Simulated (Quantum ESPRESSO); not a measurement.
# SnSb (Stistaite) (R-3m) in Quantum ESPRESSO: a series of runs

Aim: see how the results for SnSb (Stistaite) move with the level of theory and the settings. Levels: PBE, LDA, PBEsol. Tasks: band structure.

Program: Quantum ESPRESSO 7.5. These are calculated values, not measurements. Logs are shortened: lines on timing, memory, paths and dates and some standing lists are left out, and cuts for length are marked.

### Step 1. The crystal as given

It takes space group R-3m (No. 166, trigonal). The conventional cell has a = 4.307 Å, b = 4.307 Å, c = 10.721 Å, α = 90.00°, β = 90.00°, γ = 120.00°. Sb (site symmetry -3m) is surrounded by 6 Sn at 3.06 Å. Sn (site symmetry -3m) is surrounded by 6 Sb at 3.06 Å.

### Step 2. Band structure, PBE

The input, pw.in:

```
&CONTROL
  calculation = 'scf'
  prefix = 'pwscf'
  outdir = './tmp'
  pseudo_dir = './pseudo'
  tprnfor = .true.
  tstress = .true.
  disk_io = 'low'
/
&SYSTEM
  ibrav = 0
  nat = 2
  ntyp = 2
  ecutwfc = 80
  nbnd = 22
  occupations = 'smearing'
  smearing = 'fd'
  degauss = 0.00367493
/
&ELECTRONS
  conv_thr = 4d-10
  electron_maxstep = 120
  mixing_beta = 0.5
/
ATOMIC_SPECIES
Sb   121.7600 Sb.upf
Sn   118.7100 Sn.upf
CELL_PARAMETERS angstrom
   2.1534146819    1.2432745463    3.5737473948
  -2.1534146819    1.2432745463    3.5737473948
   0.0000000000   -2.4865490925    3.5737473948
ATOMIC_POSITIONS crystal
Sb     0.5000000000    0.5000000000    0.5000000000
Sn     0.0000000000    0.0000000000    0.0000000000
K_POINTS automatic
8 8 8 0 0 0
```

The input, bands.in:

```
&CONTROL
  calculation = 'bands'
  prefix = 'pwscf'
  outdir = './tmp'
  pseudo_dir = './pseudo'
  disk_io = 'low'
  verbosity = 'high'
/
&SYSTEM
  ibrav = 0
  nat = 2
  ntyp = 2
  ecutwfc = 80
  nbnd = 22
  occupations = 'smearing'
  smearing = 'fd'
  degauss = 0.00367493
/
&ELECTRONS
  conv_thr = 1d-08
  electron_maxstep = 120
  mixing_beta = 0.5
  diago_full_acc = .true.
/
ATOMIC_SPECIES
Sb   121.7600 Sb.upf
Sn   118.7100 Sn.upf
CELL_PARAMETERS angstrom
   2.1534146819    1.2432745463    3.5737473948
  -2.1534146819    1.2432745463    3.5737473948
   0.0000000000   -2.4865490925    3.5737473948
ATOMIC_POSITIONS crystal
Sb     0.5000000000    0.5000000000    0.5000000000
Sn     0.0000000000    0.0000000000    0.0000000000
K_POINTS crystal
60
 0.0000000000  0.0000000000  0.0000000000 1
 0.0714285714  0.0000000000  0.0000000000 1
 0.1428571429  0.0000000000  0.0000000000 1
 0.2142857143  0.0000000000  0.0000000000 1
 0.2857142857  0.0000000000  0.0000000000 1
 0.3571428571  0.0000000000  0.0000000000 1
 0.4285714286  0.0000000000  0.0000000000 1
 0.5000000000  0.0000000000  0.0000000000 1
 0.5000000000  0.0412253496 -0.0412253496 1
 0.5000000000  0.0824506992 -0.0824506992 1
 0.5000000000  0.1236760487 -0.1236760487 1
 0.5000000000  0.1649013983 -0.1649013983 1
 0.5000000000  0.2061267479 -0.2061267479 1
 0.5000000000  0.2473520975 -0.2473520975 1
 0.7526479025  0.5000000000  0.2473520975 1
 0.7105399188  0.5000000000  0.2894600812 1
 0.6684319350  0.5000000000  0.3315680650 1
 0.6263239513  0.5000000000  0.3736760487 1
 0.5842159675  0.5000000000  0.4157840325 1
 0.5421079838  0.5000000000  0.4578920162 1
 0.5000000000  0.5000000000  0.5000000000 1
 0.4375000000  0.4375000000  0.4375000000 1
 0.3750000000  0.3750000000  0.3750000000 1
 0.3125000000  0.3125000000  0.3125000000 1
 0.2500000000  0.2500000000  0.2500000000 1
 0.1875000000  0.1875000000  0.1875000000 1
 0.1250000000  0.1250000000  0.1250000000 1
 0.0625000000  0.0625000000  0.0625000000 1
 0.0000000000  0.0000000000  0.0000000000 1
 0.0373676049  0.0000000000 -0.0373676049 1
 0.0747352097  0.0000000000 -0.0747352097 1
 0.1121028146  0.0000000000 -0.1121028146 1
 0.1494704195  0.0000000000 -0.1494704195 1
 0.1868380244  0.0000000000 -0.1868380244 1
 0.2242056292  0.0000000000 -0.2242056292 1
 0.2615732341  0.0000000000 -0.2615732341 1
 0.2989408390  0.0000000000 -0.2989408390 1
 0.3363084439  0.0000000000 -0.3363084439 1
 0.3736760487  0.0000000000 -0.3736760487 1
 0.6263239513  0.3736760487  0.0000000000 1
 0.5842159675  0.4157840325  0.0000000000 1
 0.5421079838  0.4578920162  0.0000000000 1
 0.5000000000  0.5000000000  0.0000000000 1
 0.5421079838  0.5421079838  0.0824506992 1
 0.5842159675  0.5842159675  0.1649013983 1
 0.6263239513  0.6263239513  0.2473520975 1
 0.6082776725  0.6082776725  0.2834446550 1
 0.5902313938  0.5902313938  0.3195372125 1
 0.5721851150  0.5721851150  0.3556297700 1
 0.5541388363  0.5541388363  0.3917223275 1
 0.5360925575  0.5360925575  0.4278148850 1
 0.5180462788  0.5180462788  0.4639074425 1
 0.5000000000  0.5000000000  0.5000000000 1
 0.5000000000  0.0000000000  0.0000000000 1
 0.5421079838  0.0622793415  0.0622793415 1
 0.5842159675  0.1245586829  0.1245586829 1
 0.6263239513  0.1868380244  0.1868380244 1
 0.6684319350  0.2491173658  0.2491173658 1
 0.7105399188  0.3113967073  0.3113967073 1
 0.7526479025  0.3736760487  0.3736760487 1
```

Potentials or basis: PseudoDojo 0.4.1 SR PBE standard.

Command:

```bash
OMP_NUM_THREADS=1 pw.x -in pw.in > pw.out
OMP_NUM_THREADS=1 pw.x -in bands.in > bands.out
```

pw.out:

```text
This program is part of the open-source Quantum ESPRESSO suite
     for quantum simulation of materials; please cite
         "P. Giannozzi et al., J. Phys.:Condens. Matter 21 395502 (2009);
         "P. Giannozzi et al., J. Phys.:Condens. Matter 29 465901 (2017);
         "P. Giannozzi et al., J. Chem. Phys. 152 154105 (2020);
     in publications or presentations arising from this work. More details at

     Message from routine setup:
     using ibrav=0 with symmetry is DISCOURAGED, use correct ibrav instead

     G-vector sticks info
     --------------------
     sticks:   dense  smooth     PW     G-vecs:    dense   smooth      PW
     Sum        1491    1491    435                37395    37395    6021

     Using Slab Decomposition

     bravais-lattice index     =            0
     lattice parameter (alat)  =       8.2273  a.u.
     unit-cell volume          =     387.4061 (a.u.)^3
     number of atoms/cell      =            2
     number of atomic types    =            2
     number of electrons       =        29.00
     number of Kohn-Sham states=           22
     kinetic-energy cutoff     =      80.0000  Ry
     charge density cutoff     =     320.0000  Ry
     scf convergence threshold =      4.0E-10
     mixing beta               =       0.5000
     number of iterations used =            8  plain     mixing
     Exchange-correlation= PBE
                           (   1   4   3   4   0   0   0)

     celldm(1)=   8.227277  celldm(2)=   0.000000  celldm(3)=   0.000000
     celldm(4)=   0.000000  celldm(5)=   0.000000  celldm(6)=   0.000000

     crystal axes: (cart. coord. in units of alat)
               a(1) = (   0.494619   0.285568   0.820855 )
               a(2) = (  -0.494619   0.285568   0.820855 )
               a(3) = (   0.000000  -0.571136   0.820855 )

     reciprocal axes: (cart. coord. in units 2 pi/alat)
               b(1) = (  1.010880  0.583632  0.406081 )
               b(2) = ( -1.010880  0.583632  0.406081 )
               b(3) = (  0.000000 -1.167264  0.406081 )

     PseudoPot. # 1 for Sb read from file:
     Sb.upf
     Pseudo is Norm-conserving + core correction, Zval = 15.0
     Generated using ONCVPSP code by D. R. Hamann
     Using radial grid of 1434 points,  6 beta functions with:
                l(1) =   0
                l(2) =   0
                l(3) =   1
                l(4) =   1
                l(5) =   2
                l(6) =   2

     PseudoPot. # 2 for Sn read from file:
     Sn.upf
     Pseudo is Norm-conserving + core correction, Zval = 14.0
     Generated using ONCVPSP code by D. R. Hamann
     Using radial grid of 1628 points,  6 beta functions with:
                l(1) =   0
                l(2) =   0
                l(3) =   1
                l(4) =   1
                l(5) =   2
                l(6) =   2

     atomic species   valence    mass     pseudopotential
     Sb               15.00   121.76000     Sb( 1.00)
     Sn               14.00   118.71000     Sn( 1.00)

     12 Sym. Ops., with inversion, found

   Cartesian axes

     site n.     atom                  positions (alat units)
         1        Sb     tau(   1) = (   0.0000000   0.0000000   1.2312829  )
         2        Sn     tau(   2) = (   0.0000000   0.0000000   0.0000000  )

     number of k points=    65  Fermi-Dirac smearing, width (Ry)=  0.0037
                       cart. coord. in units 2pi/alat
        k(    1) = (   0.0000000   0.0000000   0.0000000), wk =   0.0039062
        k(    2) = (   0.0000000  -0.1459080   0.0507601), wk =   0.0234375
        k(    3) = (   0.0000000  -0.2918159   0.1015201), wk =   0.0234375
        k(    4) = (   0.0000000  -0.4377239   0.1522802), wk =   0.0234375
        k(    5) = (   0.0000000   0.5836318  -0.2030403), wk =   0.0117188
        k(    6) = (  -0.1263600  -0.0729540   0.1015201), wk =   0.0234375
[... 57 lines left out ...]
        k(   64) = (   0.8845200   0.3647699  -0.2030403), wk =   0.0234375
        k(   65) = (   0.0000000   0.0000000  -0.6091208), wk =   0.0039062

[... 32 lines left out ...]

     total energy              =    -339.52358932 Ry
     estimated scf accuracy    <       0.00023291 Ry
[... 19 lines left out ...]
     total energy              =    -339.52361371 Ry
     estimated scf accuracy    <          7.0E-09 Ry

     iteration #  7     ecut=    80.00 Ry     beta= 0.50
     Davidson diagonalization with overlap
     ethr =  2.40E-11,  avg # of iterations =  1.7

     total energy              =    -339.52361371 Ry
     estimated scf accuracy    <          1.4E-09 Ry

     iteration #  8     ecut=    80.00 Ry     beta= 0.50
     Davidson diagonalization with overlap
     ethr =  4.70E-12,  avg # of iterations =  2.1

     End of self-consistent calculation

          k = 0.0000 0.0000 0.0000 (  4681 PWs)   bands (ev):

   -18.3724 -18.3724 -18.3634 -18.3620 -18.3620 -10.9435 -10.9435 -10.9357
   -10.9352 -10.9352  -1.2513   8.1040   9.5821   9.7780   9.7780  15.0916
    15.0916  15.1553  15.7931  16.0081  16.0081  17.6932

          k = 0.0000-0.1459 0.0508 (  4687 PWs)   bands (ev):

   -18.3721 -18.3720 -18.3629 -18.3617 -18.3614 -10.9454 -10.9452 -10.9352
   -10.9345 -10.9342  -1.0741   6.9211   9.6315   9.7947  10.5396  14.2764
    14.2952  14.4775  15.8310  16.1737  16.3743  19.0330

          k = 0.0000-0.2918 0.1015 (  4708 PWs)   bands (ev):

   -18.3713 -18.3713 -18.3617 -18.3611 -18.3600 -10.9504 -10.9497 -10.9349
   -10.9314 -10.9310  -0.5506   5.1217   9.7517   9.8869  11.2007  12.9750
    12.9922  13.4376  16.4541  17.1870  17.3995  21.8656
[... 223 lines left out ...]
          k = 0.6318 0.2189-0.3046 (  4684 PWs)   bands (ev):

   -18.3732 -18.3696 -18.3631 -18.3577 -18.3563 -10.9689 -10.9418 -10.9382
   -10.9240 -10.9207   1.4794   4.1486   5.5750   7.1033   9.0702  13.9953
    15.1162  17.6299  18.7988  19.6885  22.0227  22.1810

          k = 0.6318 0.0730-0.2538 (  4670 PWs)   bands (ev):

   -18.3725 -18.3696 -18.3615 -18.3586 -18.3570 -10.9643 -10.9473 -10.9345
   -10.9274 -10.9221   1.4831   3.4753   6.2891   7.0915  10.2047  13.3113
    15.3732  17.0630  17.6370  18.4023  21.5450  22.0387

          k = 0.6318-0.0730-0.2030 (  4668 PWs)   bands (ev):

   -18.3716 -18.3699 -18.3604 -18.3588 -18.3583 -10.9599 -10.9527 -10.9321
   -10.9288 -10.9248   1.2808   2.8727   7.6254   7.8945  11.0957  11.7501
    15.2220  15.7443  17.5694  17.9038  20.9926  21.0154

          k = 0.5054 0.2918-0.2538 (  4681 PWs)   bands (ev):

   -18.3732 -18.3698 -18.3637 -18.3574 -18.3564 -10.9699 -10.9399 -10.9395
   -10.9223 -10.9218   1.2243   4.3876   5.8539   7.8698   8.0645  13.5790
    16.3255  16.6572  18.6255  21.0646  21.4340  22.1903

          k = 0.5054 0.1459-0.2030 (  4677 PWs)   bands (ev):

   -18.3724 -18.3700 -18.3629 -18.3581 -18.3571 -10.9664 -10.9430 -10.9377
   -10.9249 -10.9232   0.8797   4.2019   6.8984   7.3404   9.2824  14.1928
    14.4437  17.0063  17.1372  20.3222  21.0855  21.1547

          k = 0.3791 0.2189-0.1523 (  4680 PWs)   bands (ev):
[... 107 lines left out ...]
          k = 0.8845 0.3648-0.2030 (  4686 PWs)   bands (ev):

   -18.3713 -18.3696 -18.3611 -18.3594 -18.3578 -10.9602 -10.9521 -10.9322
   -10.9296 -10.9249   1.2312   2.8076   7.6790   7.9602  11.2530  11.9320
    15.3004  15.8426  17.4014  17.7236  21.1630  21.1857

          k = 0.0000 0.0000-0.6091 (  4712 PWs)   bands (ev):

   -18.3701 -18.3701 -18.3617 -18.3587 -18.3587 -10.9568 -10.9568 -10.9344
   -10.9272 -10.9272   0.9013   2.3778  10.3836  10.3836  11.5014  11.5014
    11.8852  12.2461  19.8595  20.5202  20.6489  20.6490

     the Fermi energy is    10.4298 ev

!    total energy              =    -339.52361371 Ry
     estimated scf accuracy    <          9.8E-11 Ry
     smearing contrib. (-TS)   =      -0.00041929 Ry
     internal energy E=F+TS    =    -339.52319442 Ry

     The total energy is F=E-TS. E is the sum of the following terms:
     one-electron contribution =    -122.30720180 Ry
     hartree contribution      =      78.73087992 Ry
     xc contribution           =     -89.59009707 Ry
     ewald contribution        =    -206.35677547 Ry

     convergence has been achieved in   8 iterations

     Forces acting on atoms (cartesian axes, Ry/au):

     atom    1 type  1   force =    -0.00000000   -0.00000000   -0.00000000
     atom    2 type  2   force =    -0.00000000   -0.00000000   -0.00000000

     Total force =     0.000000     Total SCF correction =     0.000000

     Computing stress (Cartesian axis) and pressure

          total   stress  (Ry/bohr**3)                   (kbar)     P=       17.67
   0.00013817   0.00000000   0.00000000           20.33        0.00        0.00
   0.00000000   0.00013817  -0.00000000            0.00       20.33       -0.00
   0.00000000  -0.00000000   0.00008405            0.00       -0.00       12.36

=------------------------------------------------------------------------------=
   JOB DONE.
=------------------------------------------------------------------------------=
```

Run time: 3.2 min. Hardware: 1 thread of Arm Neoverse V1, shared host; peak memory 0.16 GiB.

Results:

- Free energy: -4619.4541 eV
- Pressure: 1.8 GPa
- Band gap on the k mesh: none (metal or under the smearing width)

Stress tensor (GPa, compression positive):
```
2.03 0.00 0.00
0.00 2.03 0.00
0.00 0.00 1.24
```

Levels at the corners of the path, in eV from the Fermi level:
```csv
point,band 12,band 13,band 14,band 15,band 16,band 17
Γ,-2.33,-0.85,-0.65,-0.65,4.66,4.66
L,-7.98,-0.18,-0.11,0.91,1.00,1.32
B1,-6.90,-4.20,-4.20,1.05,1.84,5.79
B,-6.90,-4.20,-4.20,1.05,1.84,5.79
Z,-8.05,-0.05,-0.05,1.07,1.07,1.46
Γ,-2.33,-0.85,-0.65,-0.65,4.66,4.66
X,-6.93,-4.61,-2.29,-1.62,4.55,4.58
Q,-6.93,-4.61,-2.29,-1.62,4.55,4.58
F,-5.46,-5.09,-2.90,-2.76,2.62,6.91
P1,-6.94,-4.64,-2.19,-1.61,4.39,4.65
Z,-8.05,-0.05,-0.05,1.07,1.07,1.46
L,-7.98,-0.18,-0.11,0.91,1.00,1.32
P,-6.94,-4.64,-2.19,-1.61,4.39,4.65
```

Caveat: spin-orbit coupling is left out, which moves the levels of the heavy elements.

### Step 3. Band structure, LDA

pw.in, as its differences from that of step 2:

```diff
@@ -13,3 +13,3 @@
   ntyp = 2
-  ecutwfc = 80
+  ecutwfc = 84
   nbnd = 22
@@ -31,4 +31,4 @@
    0.0000000000   -2.4865490925    3.5737473948
-ATOMIC_POSITIONS crystal
-Sb     0.5000000000    0.5000000000    0.5000000000
+ATOMIC_POSITIONS angstrom
+Sb     0.0000000000    0.0000000001    5.3606210922
 Sn     0.0000000000    0.0000000000    0.0000000000
```

bands.in, as its differences from that of step 2:

```diff
@@ -12,3 +12,3 @@
   ntyp = 2
-  ecutwfc = 80
+  ecutwfc = 84
   nbnd = 22
@@ -31,4 +31,4 @@
    0.0000000000   -2.4865490925    3.5737473948
-ATOMIC_POSITIONS crystal
-Sb     0.5000000000    0.5000000000    0.5000000000
+ATOMIC_POSITIONS angstrom
+Sb     0.0000000000    0.0000000001    5.3606210922
 Sn     0.0000000000    0.0000000000    0.0000000000
```

Potentials or basis: PseudoDojo 0.4.1 SR LDA standard.

Command:

```bash
OMP_NUM_THREADS=1 pw.x -in pw.in > pw.out
OMP_NUM_THREADS=1 pw.x -in bands.in > bands.out
```

Wall time 2.8 min (1 thread of Arm Neoverse V1, shared host); peak memory 0.17 GiB.

Results (log left out):

```
Free energy            : -4607.4206 eV
Pressure               : -2.3 GPa
Band gap on the k mesh : none (metal or under the smearing width)
```

Stress tensor (GPa, compression positive):
```
-2.07  0.00  0.00
 0.00 -2.07  0.00
 0.00  0.00 -2.90
```

Levels at the corners of the path, in eV from the Fermi level:
```csv
point,band 11,band 12,band 13,band 14,band 15,band 16,band 17,band 18
Γ,-11.71,-2.51,-0.83,-0.64,-0.64,4.62,4.62,4.68
L,-9.51,-8.02,-0.14,-0.07,0.92,1.01,1.28,1.60
B1,-8.81,-6.97,-4.16,-4.16,1.04,1.81,5.85,5.86
B,-8.81,-6.97,-4.16,-4.16,1.04,1.81,5.85,5.86
Z,-9.57,-8.09,-0.01,-0.01,1.08,1.08,1.41,1.76
Γ,-11.71,-2.51,-0.83,-0.64,-0.64,4.62,4.62,4.68
X,-8.93,-6.98,-4.57,-2.25,-1.62,4.54,4.62,5.32
Q,-8.93,-6.98,-4.57,-2.25,-1.62,4.54,4.62,5.32
F,-9.15,-5.56,-5.05,-2.86,-2.73,2.70,6.83,6.88
P1,-8.95,-6.99,-4.59,-2.16,-1.61,4.45,4.63,5.40
Z,-9.57,-8.09,-0.01,-0.01,1.08,1.08,1.41,1.76
L,-9.51,-8.02,-0.14,-0.07,0.92,1.01,1.28,1.60
P,-8.95,-6.99,-4.59,-2.16,-1.61,4.45,4.63,5.40
```

Caveat: spin-orbit coupling is left out, which moves the levels of the heavy elements.

### Step 4. Band structure, PBEsol

The input, pw.in:

```
&CONTROL
  calculation = 'scf'
  prefix = 'pwscf'
  outdir = './tmp'
  pseudo_dir = './pseudo'
  tprnfor = .true.
  tstress = .true.
  disk_io = 'low'
/
&SYSTEM
  ibrav = 0
  A = 4.35368773
  nat = 2
  ntyp = 2
  ecutwfc = 80
  nbnd = 22
  occupations = 'smearing'
  smearing = 'fd'
  degauss = 0.00367493
/
&ELECTRONS
  conv_thr = 4d-10
  electron_maxstep = 120
  mixing_beta = 0.5
/
ATOMIC_SPECIES
Sb   121.7600 Sb.upf
Sn   118.7100 Sn.upf
CELL_PARAMETERS alat
   0.4946185430    0.2855681490    0.8208552419
  -0.4946185430    0.2855681490    0.8208552419
   0.0000000000   -0.5711362979    0.8208552419
ATOMIC_POSITIONS alat
Sb     0.0000000000    0.0000000000    1.2312828629
Sn     0.0000000000    0.0000000000    0.0000000000
K_POINTS automatic
8 8 8 0 0 0
```

bands.in, as its differences from that of step 3:

```diff
@@ -10,5 +10,6 @@
   ibrav = 0
+  A = 4.35368773
   nat = 2
   ntyp = 2
-  ecutwfc = 84
+  ecutwfc = 80
   nbnd = 22
@@ -27,8 +28,8 @@
 Sn   118.7100 Sn.upf
-CELL_PARAMETERS angstrom
-   2.1534146819    1.2432745463    3.5737473948
-  -2.1534146819    1.2432745463    3.5737473948
-   0.0000000000   -2.4865490925    3.5737473948
-ATOMIC_POSITIONS angstrom
-Sb     0.0000000000    0.0000000001    5.3606210922
+CELL_PARAMETERS alat
+   0.4946185430    0.2855681490    0.8208552419
+  -0.4946185430    0.2855681490    0.8208552419
+   0.0000000000   -0.5711362979    0.8208552419
+ATOMIC_POSITIONS alat
+Sb     0.0000000000    0.0000000000    1.2312828629
 Sn     0.0000000000    0.0000000000    0.0000000000
```

Potentials or basis: PseudoDojo 0.4.1 SR PBEsol standard.

Command:

```bash
OMP_NUM_THREADS=1 pw.x -in pw.in > pw.out
OMP_NUM_THREADS=1 pw.x -in bands.in > bands.out
```

Wall time 2.8 min (1 thread of Arm Neoverse V1, shared host); peak memory 0.16 GiB.

The run converged. Its results:

* Free energy: -4610.0212 eV
* Pressure: -1.0 GPa
* Band gap on the k mesh: none (metal or under the smearing width)

Stress tensor (GPa, compression positive):
```
-0.74  0.00  0.00
 0.00 -0.74  0.00
 0.00  0.00 -1.55
```

Levels at the corners of the path, in eV from the Fermi level:
```csv
point,band 12,band 13,band 14,band 15,band 16,band 17
Γ,-2.37,-0.84,-0.64,-0.64,4.65,4.65
L,-7.99,-0.17,-0.10,0.90,1.00,1.27
B1,-6.92,-4.21,-4.21,1.05,1.82,5.75
B,-6.92,-4.21,-4.21,1.05,1.82,5.75
Z,-8.07,-0.04,-0.04,1.07,1.07,1.40
Γ,-2.37,-0.84,-0.64,-0.64,4.65,4.65
X,-6.94,-4.62,-2.28,-1.63,4.54,4.56
Q,-6.94,-4.62,-2.28,-1.63,4.54,4.56
F,-5.48,-5.10,-2.89,-2.76,2.57,6.90
P1,-6.95,-4.65,-2.19,-1.62,4.36,4.65
Z,-8.07,-0.04,-0.04,1.07,1.07,1.40
L,-7.99,-0.17,-0.10,0.90,1.00,1.27
P,-6.95,-4.65,-2.19,-1.62,4.36,4.65
```

Caveat: spin-orbit coupling is left out, which moves the levels of the heavy elements.

### Step 5. Overview

| level | potentials or basis | cutoff (eV) | form of the LDA correlation | gap on the mesh (eV) | pressure (GPa) |
| --- | --- | --- | --- | --- | --- |
| PBE | PseudoDojo 0.4.1 SR PBE standard | 1088 | - | none | 1.8 |
| LDA | PseudoDojo 0.4.1 SR LDA standard | 1143 | PW92 | none | -2.3 |
| PBEsol | PseudoDojo 0.4.1 SR PBEsol standard | 1088 | - | none | -1.0 |

Alike in all rows: task band structure; no spin polarisation; cell as given; k mesh 8 × 8 × 8; smearing fermi-dirac 0.05 eV.

Caveats: spin-orbit coupling is left out, which moves the levels of the heavy elements.

Absolute energies hang on the potentials; compare differences alone.
